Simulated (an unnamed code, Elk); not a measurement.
# As: Kohn–Sham core eigenvalues

```
CELL_PARAMETERS angstrom
1.87975 1.08527 3.48577
-1.87975 1.08527 3.48577
0.00000 -2.17055 3.48577
ATOMIC_POSITIONS crystal
As 0.22754 0.22754 0.22754
As 0.77246 0.77246 0.77246
```

Atoms are numbered in the order listed.

The cell is a measured one (Crystallography Open Database entry 9009651); the temperature and pressure of the measurement aren't taken into account, and nothing was relaxed.

Level of theory: DFT, PBE, all-electron APW+lo, Dirac cores, scalar-relativistic bands (Elk 11.2.3 with local patches).

Numerical set-up: a Γ-centred 9×9×9 k mesh, Fermi–Dirac smearing of 0.0272 eV, R·Kmax = 8 on the mean sphere radius, lmax = 10, no spin polarisation; the unnamed code's LAPW agrees with Elk's plain run of this crystal in finding no gap (where the two part, Elk's levels and gaps are left out).

Levels are Kohn–Sham eigenvalues in eV below the Fermi level. Cores are solved by the Dirac equation on point nuclei, without Breit or QED terms; the bands are scalar-relativistic. These are initial-state values: measured binding energies are usually larger (except deep s levels of the heaviest atoms), while splittings and shifts carry over better.

As1 (sphere radius 2.18 bohr, 30.81 e inside): 1s 11711.5, 2s 1481.70, 2p1/2 1323.30, 2p3/2 1286.73, 3s 185.83, 3p1/2 132.61, 3p3/2 127.59

(1) What are the spin–orbit splittings of the core shells of As1?

Shifts from these values (positive: deeper below the Fermi level) under changes of the run:

| change | As1 1s (eV) | As1 3p3/2 (eV) |
| --- | --- | --- |
| volume scaled by 1.06 | -0.10 | -0.12 |
| volume scaled by 1.03 | -0.06 | -0.07 |
| functional LDA | -20.97 | -0.51 |
| volume scaled by 0.97 | +0.07 | +0.09 |
| functional AM05 | ? | ? |
| volume scaled by 0.9405 | +0.16 | +0.19 |

(2) Give the missing entry: row "functional AM05", column "As1 3p3/2 (eV)".

(3) Give the missing entry: row "functional AM05", column "As1 1s (eV)".

Results:

(1) 2p 36.6 eV, 3p 5.0 eV.

(2) -0.32.

(3) -19.21.

Wall-clock times with 2 atoms in the input: unnamed code, 65 s, on one thread of Arm Neoverse N1 or Arm Neoverse V1 (where recorded). The times give a sense of scale. Some hosts were shared, so the times are rough. The unnamed code was a development build.
